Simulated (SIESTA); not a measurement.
Set up this calculation in SIESTA 5.4.2, as the native input.

- Task: band structure
- Functional: LDA
- Potentials or basis: PseudoDojo 0.4 standard (LDA files)
- Basis: DZP (energy shift 0.003 Ry; two zetas on semicore shells; d shell added on Ba)
- Grid cutoff: 800 Ry
- Energy shift: 0.003 Ry
- k mesh: 8 × 8 × 4
- Occupations: fermi-dirac, width 0.05 eV
- Spin: no spin polarisation

Crystal: BaO.

```
CELL_PARAMETERS angstrom
3.81863 0.00000 0.00000
-1.90932 3.30703 0.00000
0.00000 0.00000 6.65420
ATOMIC_POSITIONS crystal
Ba 0.66667 0.33333 0.75000
Ba 0.33333 0.66667 0.25000
O 0.00000 0.00000 0.00000
O 0.00000 0.00000 0.50000
```

The cell comes from a database or a generator and needn't be the stable form of this composition.

One way to write it, as run:

BaO.fdf

```
SystemName                      BaO
SystemLabel                     BaO
NumberOfSpecies                 2
NumberOfAtoms                   4
%block ChemicalSpeciesLabel
  1  56 Ba
  2   8 O
%endblock ChemicalSpeciesLabel

LatticeConstant                 1.0 Ang
%block LatticeVectors
     3.8186334614     0.0000000000     0.0000000000
    -1.9093167307     3.3070335853     0.0000000000
     0.0000000000     0.0000000000     6.6541991900
%endblock LatticeVectors
AtomicCoordinatesFormat         Fractional
%block AtomicCoordinatesAndAtomicSpecies
     0.6666666667     0.3333333333     0.7500000000  1  Ba
     0.3333333333     0.6666666667     0.2500000000  1  Ba
     0.0000000000     0.0000000000     0.0000000000  2  O
     0.0000000000     0.0000000000     0.5000000000  2  O
%endblock AtomicCoordinatesAndAtomicSpecies

%block kgrid.MonkhorstPack
    8   0   0  0.0
    0   8   0  0.0
    0   0   4  0.0
%endblock kgrid.MonkhorstPack
XC.Functional                   LDA
XC.Authors                      PW92
PAO.BasisSize                   DZP
PAO.EnergyShift                 0.003 Ry
Mesh.Cutoff                     800 Ry
OccupationFunction              FD
ElectronicTemperature           0.05 eV
MaxSCFIterations                120
SCF.MustConverge                false
SCF.Mixer.Method                Pulay
SCF.Mixer.Weight                0.25
SCF.Mixer.History               8
SCF.DM.Tolerance                5.0e-05
SCF.H.Tolerance                 1.0e-03 eV
WriteForces                     true
Charge.Mulliken                 end
BandLinesScale                  ReciprocalLatticeVectors
%block BandLines
    1    0.000000   0.000000   0.000000  \Gamma
   12    0.500000   0.000000   0.000000  M
    7    0.333333   0.333333   0.000000  K
   13    0.000000   0.000000   0.000000  \Gamma
    6    0.000000   0.000000   0.500000  A
   12    0.500000   0.000000   0.500000  L
    7    0.333333   0.333333   0.500000  H
   13    0.000000   0.000000   0.500000  A
    1    0.500000   0.000000   0.500000  L
    6    0.500000   0.000000   0.000000  M
    1    0.333333   0.333333   0.000000  K
    6    0.333333   0.333333   0.500000  H
%endblock BandLines
%block PAO.Basis
  Ba 5
  n=5 0 2
    4.404 0.000
  n=6 0 2
    9.500 0.000
  n=5 1 2
    5.254 0.000
  n=6 1 1
    9.500
  n=5 2 1
    7.000
%endblock PAO.Basis
```

Potentials or basis: PseudoDojo 0.4 standard (LDA files), DZP (energy shift 0.003 Ry; two zetas on semicore shells; d shell added on Ba).

The run is started by

```sh
$ siesta < BaO.fdf > BaO.out 2>&1
```

Results of the run:

The pressure is -5.4 GPa, the band gap on the k mesh is 2.19 eV, indirect (least direct gap 2.31 eV) and the band gap along the path is 2.19 eV, indirect (least direct gap 2.31 eV).

Caveat: this set's barium file shifts pressures by up to 1 GPa against other sets; spin-orbit coupling is left out, which moves the levels of the heavy elements; the basis of atomic orbitals isn't converged, which shifts pressures, moduli and gaps.

Run time: 2.1 min on 1 thread of Intel(R) Xeon(R) Platinum 8259CL CPU @ 2.50GHz (Skylake/Cascade Lake), with other jobs on the host, peak memory 0.49 GiB.
